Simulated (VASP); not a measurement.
# BiSe (Fm-3m) in VASP: density of states with PBE

Aim: the density of states of BiSe with PBE.

Program: VASP 6.6.1. These are calculated values, not measurements. Logs are shortened: lines on timing, memory, paths and dates and some standing lists are left out, and cuts for length are marked.

### Step 1. The structure

The structure is cubic, space group Fm-3m (No. 225). The conventional cell has a = 6.163 Å, b = 6.163 Å, c = 6.163 Å, α = 90.00°, β = 90.00°, γ = 90.00°. Bi (site symmetry m-3m) has 6 Se at 3.08 Å as nearest neighbours. Se (site symmetry m-3m) is surrounded by 6 Bi at 3.08 Å.

Measurements of this composition are mostly on another form, of space group No. 164.

### Step 2. Density of states, PBE

Input file POSCAR:

```
BiSe
1.0
    0.0000000000      3.0812881166      3.0812881166
    3.0812881166      0.0000000000      3.0812881166
    3.0812881166      3.0812881166      0.0000000000
Bi Se
1 1
Direct
    0.0000000000      0.0000000000      0.0000000000
    0.5000000000      0.5000000000      0.5000000000
```

Input file INCAR.step1:

```
SYSTEM = BiSe
PREC = Accurate
ENCUT = 520
EDIFF = 1E-6
ISMEAR = 0
SIGMA = 0.1
LREAL = .FALSE.
LASPH = .TRUE.
NELM = 100
ALGO = Normal
ISIF = 2
LWAVE = .FALSE.
LCHARG = .TRUE.
GGA = PE
NBANDS = 18
```

Input file KPOINTS.step1:

```
Automatic mesh
0
G
  12 12 12
  0 0 0
```

Input file INCAR.step2:

```
SYSTEM = BiSe
PREC = Accurate
ENCUT = 520
EDIFF = 1E-6
ISMEAR = -5
SIGMA = 0.1
LREAL = .FALSE.
LASPH = .TRUE.
NELM = 100
ALGO = Normal
ISIF = 2
LWAVE = .FALSE.
LCHARG = .FALSE.
GGA = PE
LORBIT = 11
NBANDS = 18
NEDOS = 1001
ICHARG = 11
```

Input file KPOINTS.step2:

```
Automatic mesh
0
G
  18 18 18
  0 0 0
```

Potentials or basis: VASP PAW PBE potentials, release 64 (Bi_d, Se).

On the command line:

```
cat potpaw_PBE.64/Bi_d/POTCAR potpaw_PBE.64/Se/POTCAR > POTCAR
cp INCAR.step1 INCAR
cp KPOINTS.step1 KPOINTS
mpirun -np 1 vasp_std > vasp.out
cp INCAR.step2 INCAR
cp KPOINTS.step2 KPOINTS
mpirun -np 1 vasp_std > vasp.out
```

OUTCAR:

```text
SYSTEM = BiSe
   PREC = Accurate
   ENCUT = 520
   EDIFF = 1E-6
   ISMEAR = -5
   LREAL = .FALSE.
   LASPH = .TRUE.
   NELM = 100
   ISIF = 2
   GGA = PE
   LORBIT = 11
   ICHARG = 11

 ion  position               nearest neighbor table
   1  0.000  0.000  0.000-   2 3.08   2 3.08   2 3.08   2 3.08   2 3.08   2 3.08
   2  0.500  0.500  0.500-   1 3.08   1 3.08   1 3.08   1 3.08   1 3.08   1 3.08

  LATTYP: Found a face centered cubic cell.
 ALAT       =     6.1625762332

  Lattice vectors:

 A1 = (   0.0000000000,   3.0812881166,   3.0812881166)
 A2 = (   3.0812881166,   0.0000000000,   3.0812881166)
 A3 = (   3.0812881166,   3.0812881166,   0.0000000000)

Analysis of symmetry for initial positions (statically):
=====================================================================
 Subroutine PRICEL returns:
 Original cell was already a primitive cell.

 Routine SETGRP: Setting up the symmetry group for a
 face centered cubic supercell.

 Subroutine GETGRP returns: Found 48 space group operations
 (whereof 48 operations were pure point group operations)
 out of a pool of 48 trial point group operations.

The static configuration has the point symmetry O_h .

Analysis of symmetry for dynamics (positions and initial velocities):
=====================================================================
 Subroutine PRICEL returns:
 Original cell was already a primitive cell.

 Routine SETGRP: Setting up the symmetry group for a
 face centered cubic supercell.

 Subroutine GETGRP returns: Found 48 space group operations
 (whereof 48 operations were pure point group operations)
 out of a pool of 48 trial point group operations.

The dynamic configuration has the point symmetry O_h .

 Subroutine INISYM returns: Found 48 space group operations
 (whereof 48 operations are pure point group operations),
 and found     1 'primitive' translations

----------------------------------------------------------------------------------------

                                     Primitive cell

  volume of cell :      58.5096

  direct lattice vectors                    reciprocal lattice vectors
     0.000000000  3.081288117  3.081288117    -0.162269798  0.162269798  0.162269798
     3.081288117  0.000000000  3.081288117     0.162269798 -0.162269798  0.162269798
     3.081288117  3.081288117  0.000000000     0.162269798  0.162269798 -0.162269798

  length of vectors
     4.357599444  4.357599444  4.357599444     0.281059535  0.281059535  0.281059535

  position of ions in fractional coordinates (direct lattice)
     0.000000000  0.000000000  0.000000000
     0.500000000  0.500000000  0.500000000

  ion indices of the primitive-cell ions
[... 86 lines left out ...]
   TEBEG  =    0.0;   TEEND  =   0.0 temperature during run
   PSTRESS=    0.0 pullay stress
   NELECT =      21.0000    total number of electrons
   NUPDOWN=      -1.0000    fix difference up-down
   EMIN   =  10.00;   EMAX   =-10.00  energy-range for DOS
   EFERMI =   0.00;   METHOD = LEGACY
   ISMEAR =    -5;   SIGMA  =   0.10  broadening in eV -4-tet -1-fermi 0-gaus
   EFERMI_NEDOS =   21; number of points for ismear=-14 and -15
   IALGO  =     38    algorithm
   IMIX   =      4    mixing-type and parameters
     AMIX     =   0.40;   BMIX     =  1.00
     AMIX_MAG =   1.60;   BMIX_MAG =  1.00
  volume/ion in A,a.u.               =      29.25       197.42
  Fermi-wavevector in a.u.,A,eV,Ry     =   1.163427  2.198557 18.416319  1.353561
  Thomas-Fermi vector in A             =   2.299976
   LORBIT       =     11    0 simple, 1 ext, 2 COOP (PROOUT), +10 PAW based schemes
   GGA     = PE    functional components
   LHFCALC =     F    Hartree Fock is set to
   AEXX    =    0.0000 exact exchange contribution
   IVDW    =     0    specifies the selected vdW correction
   LEPSILON=     F    determine dielectric tensor
   LRPA    =     F    only Hartree local field effects (RPA)
 non-spin polarized calculation
 Fermi weights with tetrahedron method with Bloechl corrections
  energy-cutoff  :      520.00
  volume of cell :       58.51
 maximum number of plane-waves:      1592

 number of electron      20.9999998 magnetization

 Free energy of the ion-electron system (eV)
  ---------------------------------------------------
  ext. energy  EPLUGINS =         0.00000000
  ---------------------------------------------------
  free energy    TOTEN  =        -7.70177666 eV

  energy without entropy =       -7.70177666  energy(sigma->0) =       -7.70177666

 E-fermi :   5.9936     XC(G=0):  -9.6423

 val. band max:        6.0394346175   @ k =   0.2778   0.0000   0.0000
 cond. band min:       5.9257308582   @ k =  -0.2778   0.1111   0.0000
 fundamental gap:     -0.1137037593
 Fermi energy:         5.9936383078

 k-point     1 :       0.0000    0.0000    0.0000
  band No.  band energies     occupation
      1     -17.4458      2.00000
      2     -17.4458      2.00000
      3     -17.4458      2.00000
      4     -17.4451      2.00000
      5     -17.4451      2.00000
      6      -8.8555      2.00000
[... 481 lines left out ...]
      5     -17.4384      2.00000
      6      -8.3624      2.00000
[... 10 lines left out ...]
     17      14.7546      0.00000
     18      16.0409      0.00000

 [... further k-points ...]

------------------------ aborting loop because EDIFF is reached ----------------------------------------

  FORCE on cell =-STRESS in cart. coord.  units (eV):
  Direction    XX          YY          ZZ          XY          YZ          ZX
  --------------------------------------------------------------------------------------
  -------------------------------------------------------------------------------------
  Total       -0.0513616     -0.0513616     -0.0513616      0.0000000     -0.0000000     -0.0000000
  in kB       -1.4064427     -1.4064427     -1.4064427      0.0000000     -0.0000000     -0.0000000
  external PRESSURE =      -1.4064427 kB  Pullay stress =       0.0000000 kB

 VOLUME and BASIS-vectors are now :
 -----------------------------------------------------------------------------
  energy-cutoff  :      520.00
  volume of cell :       58.51
      direct lattice vectors                 reciprocal lattice vectors
     0.000000000  3.081288117  3.081288117    -0.162269798  0.162269798  0.162269798
     3.081288117  0.000000000  3.081288117     0.162269798 -0.162269798  0.162269798
     3.081288117  3.081288117  0.000000000     0.162269798  0.162269798 -0.162269798

 POSITION                                       TOTAL-FORCE (eV/Angst)
 -----------------------------------------------------------------------------------
      0.00000      0.00000      0.00000         0.000000      0.000000     -0.000000
      3.08129      3.08129      3.08129        -0.000000     -0.000000      0.000000
 -----------------------------------------------------------------------------------
    total drift:                                0.000000     -0.000000     -0.000000

  FREE ENERGIE OF THE ION-ELECTRON SYSTEM (eV)
  ---------------------------------------------------
  free  energy   TOTEN  =        -7.7017766619 eV

  energy  without entropy=       -7.7017766619  energy(sigma->0) =       -7.70177666

 total charge

# of ion       s       p       d       tot
------------------------------------------
    1        1.589   1.123   9.929  12.641
    2        1.514   2.207   0.029   3.751
--------------------------------------------------
tot          3.103   3.330   9.959  16.392
```

OSZICAR.step1:

```text
N       E                     dE             d eps       ncg     rms          rms(c)
DAV:   1     0.167426916099E+03    0.16743E+03   -0.10155E+04  2604   0.117E+03
DAV:   2     0.573448312917E+01   -0.16169E+03   -0.15699E+03  2798   0.324E+02
DAV:   3    -0.751244350850E+01   -0.13247E+02   -0.13124E+02  3130   0.949E+01
DAV:   4    -0.786283767631E+01   -0.35039E+00   -0.34993E+00  3188   0.162E+01
DAV:   5    -0.787464493421E+01   -0.11807E-01   -0.11807E-01  3596   0.291E+00    0.381E+00
DAV:   6    -0.770874011071E+01    0.16590E+00   -0.52583E-01  3650   0.369E+00    0.217E+00
DAV:   7    -0.771208508544E+01   -0.33450E-02   -0.56373E-02  2844   0.107E+00    0.965E-01
DAV:   8    -0.771304582455E+01   -0.96074E-03   -0.49886E-03  3030   0.557E-01    0.124E-01
DAV:   9    -0.771301180778E+01    0.34017E-04   -0.10700E-03  3382   0.188E-01    0.539E-02
DAV:  10    -0.771303606695E+01   -0.24259E-04   -0.10927E-04  2904   0.603E-02    0.260E-02
DAV:  11    -0.771303751836E+01   -0.14514E-05   -0.83020E-06  3558   0.257E-02    0.700E-03
DAV:  12    -0.771303739201E+01    0.12635E-06   -0.71999E-07  2190   0.726E-03
   1 F= -.77130374E+01 E0= -.77099131E+01  d E =-.624865E-02
```

Wall time 1.7 min (1 thread of Intel Xeon Platinum 8488C (Sapphire Rapids), shared host); peak memory 0.32 GiB.

What came out:

```yaml
Valence_electrons_inside_the_program's_atomic_spheres: Bi 12.64; Se 3.75
```

States per cell in windows of 1 eV (zero at the Fermi level; states under -8 eV left out):
```
from (eV)  total  Se2_p  Bi1_p  Bi1_d  Se2_d  Bi1_s  Se2_s
     -8.0   0.00   0.00   0.00   0.00   0.00   0.00   0.00
     -7.0   0.01   0.00   0.00   0.00   0.00   0.00   0.00
     -6.0   0.63   0.16   0.10   0.00   0.00   0.00   0.00
     -5.0   1.51   0.45   0.23   0.01   0.00   0.01   0.01
     -4.0   1.97   0.69   0.25   0.02   0.00   0.03   0.01
     -3.0   1.85   0.79   0.11   0.02   0.00   0.09   0.01
     -2.0   0.04   0.01   0.01   0.00   0.00   0.00   0.00
     -1.0   0.97   0.07   0.38   0.00   0.01   0.01   0.05
      0.0   1.33   0.17   0.51   0.01   0.02   0.01   0.03
      1.0   1.22   0.24   0.43   0.01   0.02   0.01   0.01
      2.0   1.77   0.44   0.53   0.02   0.03   0.01   0.01
      3.0   0.96   0.25   0.24   0.02   0.02   0.00   0.00
      4.0   0.70   0.03   0.08   0.05   0.03   0.00   0.00
      5.0   0.85   0.01   0.07   0.06   0.05   0.00   0.00
      6.0   0.86   0.02   0.05   0.07   0.06   0.00   0.00
      7.0   1.19   0.03   0.07   0.09   0.09   0.02   0.01
```

Caveat: spin-orbit coupling is left out, which moves the levels of the heavy elements; tetrahedron occupations give inexact forces and stress in metals.
